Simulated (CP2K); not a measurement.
Crystal: Cu2S.

```xyz
3
Lattice="3.9265 0.0000 0.0000 1.9633 3.4005 0.0000 1.9633 1.1335 3.2060" Properties=species:S:1:pos:R:3 pbc="T T T"
Cu    1.9633    1.1335    0.8015
Cu    5.8898    3.4005    2.4045
S     0.0000    0.0000    0.0000
```

The cell comes from a database or a generator and needn't be the stable form of this composition.

Base run:

```yaml
Program: CP2K 2026.2
Functional: PBE
Potentials_or_basis: GTH_POTENTIALS Cu GTH-PBE-q11, S GTH-PBE-q6; DZVP-MOLOPT-SR-GTH basis
Density_cutoff: 6123 eV
k_mesh: 6 × 6 × 6
Occupations: fermi-dirac, width 0.05 eV
Spin: no spin polarisation
Hubbard_terms: Cu d U = 2.0 eV
```

Its results: band gap on the k mesh none (metal or under the smearing width).

Problem. The run is repeated on the same cell with these changes: hubbard terms from Cu d U = 2.0 eV to Cu d U = 4.0 eV. What comes out?

Solution. Band gap on the k mesh 0.39 eV, direct.

Caveats: the U term came out negative, which shows unphysical Mulliken occupations; this program's U acts on Mulliken populations of all basis functions of the shell, so it isn't the U of plane-wave codes; energies scatter by some meV and the pressure isn't listed; the basis of atomic orbitals isn't converged, which shifts pressures, moduli and gaps; the run has no spin polarisation (some runs); U without spin polarisation on a metal has little footing (some runs).

Two timed runs behind this (PBE+U single point; inputs of 3 atoms) took 55 s of wall time each, on one thread of Arm Neoverse V2. Launch command: `OMP_NUM_THREADS=1 cp2k.psmp -i cu2s_scf.inp -o cu2s_scf.out`. The hosts were shared with other jobs, which can slow a run.
